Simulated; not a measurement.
The cell is a measured one (Crystallography Open Database entry 1517938); the temperature and pressure of the measurement aren't taken into account, and nothing was relaxed.

RbAu: DFT, PBEsol, all-electron LAPW, scalar-relativistic.

Command: `dft run input.yaml --threads 1 --pin off --max-ram 3072MiB --backend cpu --events-out ev --progress --plain --runs-dir out` The run took 19 s on 1 thread of Arm Neoverse V2, on a shared host, peak memory 0.31 GiB.

```yaml
crystal:
  lattice:
    - [4.098, 0.0, 0.0]
    - [0.0, 4.098, 0.0]
    - [0.0, 0.0, 4.098]
  atoms:
    - { symbol: Rb, position: [0.5, 0.5, 0.5] }
    - { symbol: Au, position: [0.0, 0.0, 0.0] }
kpoints:
  mp_grid: { grid: [9, 9, 9] }
  band_path:
    path:
      - [0.0, 0.0, 0.0]
      - [0.0, 0.5, 0.0]
      - [0.5, 0.5, 0.0]
      - [0.0, 0.0, 0.0]
      - [0.5, 0.5, 0.5]
      - [0.0, 0.5, 0.0]
      - [0.5, 0.5, 0.5]
      - [0.5, 0.5, 0.0]
    npoints: 14
scf:
  occupations: { method: fermi_dirac, width: 0.05 }
hamiltonian:
  xc: pbesol
  pseudopotentials: { kind: all_electron, lapw: { basis_error: 0.001 } }
output:
  forces: true
  stress: true
  eigenvalues: true
  populations: true
  dos: { projected: true, de: 0.2, e_range: [-14, 8] }
```

Output:

```
Rb: projections on atomic orbitals take those of the free atom 1s2 2s2 2p6 3s2 3p6 3d10 4s2 4p6 5s1, of charge +0.00 (hamiltonian.pseudopotentials.projection_atoms)
Au: projections on atomic orbitals take those of the free atom 1s2 2s2 2p6 3s2 3p6 3d10 4s2 4p6 4d10 4f14 5s2 5p6 5d10 6s1, of charge +0.00 (hamiltonian.pseudopotentials.projection_atoms)
LAPW: plane waves up to 5.865 Å⁻¹, error target 1.0e-3 eV per atom; small_component_spin mean_spin; Rb in spheres of 1.658 Å, 25 of its electrons in bands, Dirac shells []; Au in spheres of 1.891 Å, 33 of its electrons in bands, Dirac shells []
Engine: dft
Pseudopotentials: kind: all_electron
Pseudopotential: Rb, LAPW, valence charge 25, Koelling and Harmon's equation, gaussian nucleus
Pseudopotential: Au, LAPW, valence charge 33, Koelling and Harmon's equation, gaussian nucleus
Functional definition: PBEsol
  exchange = pbesol_x
  correlation = pbesol_c
Crystal: 2 atoms, lattice volume = 68.820 Å³
Basis set: ecut = 131.07096392025775 eV, 251 PW (Γ), exchange–correlation at level 2
Bands: 35, of which v1, the nominal top of the filled ones, is band 29 counted from 1 (28 counted from 0)
Symmetry: 48 space group operations
Space group: Pm-3m (ITA 221), of the structure as read, at distance tolerance 4.1e-5 Å
k-points: 35 of 729
Non-local potential: Rb, projectors of the file, none
Non-local potential: Au, projectors of the file, none
Initial density: superposition of atomic densities (chi_scale 0.1, normalization cell, long waves kept (reshape's long-wave potential 0.00 eV rms))
Initial wavefunctions: plane waves of lowest kinetic energy (no species holds an atomic orbital)
Functional: x = pbesol(κ = 0.804, μ = 0.12345679012345678), c = pbesol(β = 0.046)
iter 1 solved again at ethr=1.24e-4 eV; its pass at ethr=1.00e-1 eV (dr2=7.20e-2 eV) is discarded
SCF iter   1: F=—  HF=-598155.240451 eV  |F-HF|=—  |Δ(HF+E_count)|=         —  Δρ=5.81e-3  dr2=7.19e-2  ethr=1.24e-4  ⟨swp⟩=2.9  Hψ=7418  notcnv=0
preconditioner: auto → Resta (q_TF=auto, 2.652 Å⁻¹)  ε∞=4.3  [insulator: Δε(μ)=0.731 eV  Ē_g=10.461 eV  σ=0.050 eV  W_gap=1.00  n_scr=18 (ndim 8)  ℏωp=19.0 eV  f_vac=0.219  D(μ)=0.00/eV (n_scr^D=0)  ε∞_Penn≈4.3]
SCF iter   2: F=—  HF=-598155.194960 eV  |F-HF|=—  |Δ(HF+E_count)|=   4.55e-2  Δρ=6.23e-3  dr2=8.40e-2  ethr=1.24e-4  ⟨swp⟩=2.1  Hψ=3985  notcnv=0
SCF iter   3: F=—  HF=-598155.150052 eV  |F-HF|=—  |Δ(HF+E_count)|=   4.49e-2  Δρ=4.23e-3  dr2=4.11e-2  ethr=1.24e-4  ⟨swp⟩=2.0  Hψ=3781  notcnv=0
SCF iter   4: F=—  HF=-598155.144392 eV  |F-HF|=—  |Δ(HF+E_count)|=   5.66e-3  Δρ=1.89e-3  dr2=8.83e-3  ethr=7.08e-5  ⟨swp⟩=2.0  Hψ=3579  notcnv=0
iter 5 solved again at ethr=1.50e-6 eV; its pass at ethr=1.52e-5 eV (dr2=8.68e-4 eV) is discarded
SCF iter   5: F=—  HF=-598155.145420 eV  |F-HF|=—  |Δ(HF+E_count)|=   1.03e-3  Δρ=6.00e-4  dr2=8.68e-4  ethr=1.50e-6  ⟨swp⟩=2.0  Hψ=6288  notcnv=0
SCF iter   6: F=—  HF=-598155.145118 eV  |F-HF|=—  |Δ(HF+E_count)|=   3.01e-4  Δρ=1.31e-4  dr2=1.99e-5  ethr=1.50e-6  ⟨swp⟩=2.2  Hψ=3788  notcnv=0
SCF iter   7: F=—  HF=-598155.145149 eV  |F-HF|=—  |Δ(HF+E_count)|=   3.07e-5  Δρ=5.48e-5  dr2=2.53e-6  ethr=3.42e-8  ⟨swp⟩=2.1  Hψ=3783  notcnv=0
SCF iter   8: F=—  HF=-598155.145151 eV  |F-HF|=—  |Δ(HF+E_count)|=   1.97e-6  Δρ=8.17e-6  dr2=6.85e-8  ethr=4.37e-9  ⟨swp⟩=3.0  Hψ=3853  notcnv=0
SCF iter   9: F=-598155.145151 eV  HF=-598155.145151 eV  |F-HF|=2.21e-9  |Δ(HF+E_count)|=   1.51e-8  Δρ=4.03e-6  dr2=1.53e-8  ethr=1.18e-10  ⟨swp⟩=3.0  Hψ=3885  notcnv=0
SCF 1 converged in 9 iterations: F = -598155.145151 eV  dr2 = 1.53e-8
NSCF: frozen V_eff on 99 k-points
SCF converged after 9 iterations
Free energy (F): -598155.145151 eV
Harris-Foulkes:  -598155.145151 eV  (|F-HF|=2.21e-9)
Internal energy: -598155.145142 eV  (E = F + TS)
E sigma→0 (E₀):  -598155.145146 eV
Entropy (-TS):   -0.000009 eV (-0.005 meV/atom)
Fermi energy:    9.066886 eV
--- Per-component energies (eV) ---
  E_band       = -3553.001631
  E_kinetic    = 672647.481021
  E_xc         = -12463.865468
  E_electrostatic = -1258338.760694  (all electrons and nuclei)
  E_smearing   = -0.000009  (= −TS)
  E_closure    = 0.000000  (closes the sum)
  E_atoms      = -598150.029544  (free atoms, spherical and without spin; not in F)
  Σ components = -598155.145151   (vs F -598155.145151, Δ=0.00e0)
  Basis errors (estimates in eV, not in F): energy 3.1e-4 per atom: plane waves 3.0e-4 (1.5e-4 summed), levels above the bands 9.6e-75, relativity 5.1e-9, radial functions 1.5e-5, core shells 2.0e-7; eigenvalues (radial functions only) 5.2e-5; not estimated: angular momenta, meshes, grids; target (lapw.basis_error) 1.0e-3; muffin-tin radii Rb 1.658 Å, Au 1.891 Å
--- Forces (eV/Å), atoms counted from 1 ---
  atom   1  Rb     0.00000000    -0.00000000    -0.00000000
  atom   2  Au    -0.00000000     0.00000000     0.00000000
  max |Σ_I F_I| component: 6.57e-32 eV/Å
--- Stress (GPa, compression-positive) ---
       -0.783352      -0.000000       0.000000
       -0.000000      -0.783352       0.000000
        0.000000       0.000000      -0.783352
  P = ⅓ Tr σ = -0.7834 GPa (-7.834 kbar)
--- Band table (eV; the first three rows and the last of 35) ---
  k-point 0: bands = ["-210.4462", "-210.4462", "-210.4462", "-95.0233", "-89.8594", "-89.8594", "-89.8585", "-89.8585", "-89.8585", "-68.0910", "-68.0908", "-68.0908", "-68.0908", "-68.0907", "-68.0907", "-68.0907", "-46.4300", "-46.4300", "-46.4300", "-17.8655", "-1.8500", "-1.8500", "-1.8500", "5.0824", "6.0161", "6.0161", "6.5256", "6.5256", "6.5256", "13.6992", "13.6992", "15.3552", "15.3552", "15.3552", "17.8331"]
  k-point 1: bands = ["-210.4462", "-210.4462", "-210.4462", "-95.0233", "-89.8594", "-89.8594", "-89.8585", "-89.8585", "-89.8585", "-68.0910", "-68.0908", "-68.0908", "-68.0908", "-68.0907", "-68.0907", "-68.0907", "-46.4301", "-46.4300", "-46.4300", "-17.8629", "-1.9067", "-1.8467", "-1.8467", "5.2360", "6.0279", "6.0673", "6.5178", "6.5178", "6.5298", "13.2628", "13.6950", "15.1162", "15.1162", "15.1677", "17.9063"]
  k-point 2: bands = ["-210.4462", "-210.4462", "-210.4462", "-95.0233", "-89.8594", "-89.8594", "-89.8585", "-89.8585", "-89.8585", "-68.0910", "-68.0908", "-68.0908", "-68.0908", "-68.0907", "-68.0907", "-68.0907", "-46.4304", "-46.4300", "-46.4300", "-17.8561", "-2.0447", "-1.8385", "-1.8385", "5.6475", "6.0583", "6.2253", "6.4983", "6.4983", "6.5406", "11.9990", "13.6838", "14.6355", "14.6355", "15.6126", "17.8458"]
  k-point 34: bands = ["-210.4462", "-210.4462", "-210.4462", "-95.0233", "-89.8594", "-89.8594", "-89.8585", "-89.8585", "-89.8585", "-68.0910", "-68.0908", "-68.0908", "-68.0908", "-68.0907", "-68.0907", "-68.0907", "-46.4307", "-46.4307", "-46.4307", "-17.8031", "-2.1343", "-2.1340", "-2.1340", "6.3278", "6.3550", "6.3550", "6.7576", "6.7576", "8.6860", "10.7584", "10.7584", "11.1936", "16.7133", "16.8955", "16.8955"]
--- Löwdin populations: 2 sites ---
  site symbol       q [e]
     0     Rb     36.3680
     1     Au     79.5577
  spilling = 0.000641 (of n_electrons = 116.000000)
```

populations.tsv:

```
# site	symbol	l	j	q
# orbitals = lowdin
# n_electrons = 116.000000
# spilling = 0.000641
# projection_atom_Rb: 1s2 2s2 2p6 3s2 3p6 3d10 4s2 4p6 5s1
# projection_atom_Au: 1s2 2s2 2p6 3s2 3p6 3d10 4s2 4p6 4d10 4f14 5s2 5p6 5d10 6s1
0	Rb	0_1S	-	1.999999
0	Rb	0_2S	-	1.999948
0	Rb	0_3S	-	1.998977
0	Rb	0_4S	-	1.976644
0	Rb	0_5S	-	0.405260
0	Rb	1_2P	-	5.999999
0	Rb	1_3P	-	5.999972
0	Rb	1_4P	-	5.987178
0	Rb	2_3D	-	9.999993
1	Au	0_1S	-	2.000000
1	Au	0_2S	-	1.999993
1	Au	0_3S	-	1.999915
1	Au	0_4S	-	1.999184
1	Au	0_5S	-	1.989990
1	Au	0_6S	-	1.636391
1	Au	1_2P	-	6.000000
1	Au	1_3P	-	5.999999
1	Au	1_4P	-	5.999970
1	Au	1_5P	-	5.997256
1	Au	2_3D	-	10.000000
1	Au	2_4D	-	9.999997
1	Au	2_5D	-	9.934974
1	Au	3_4F	-	13.999997
```
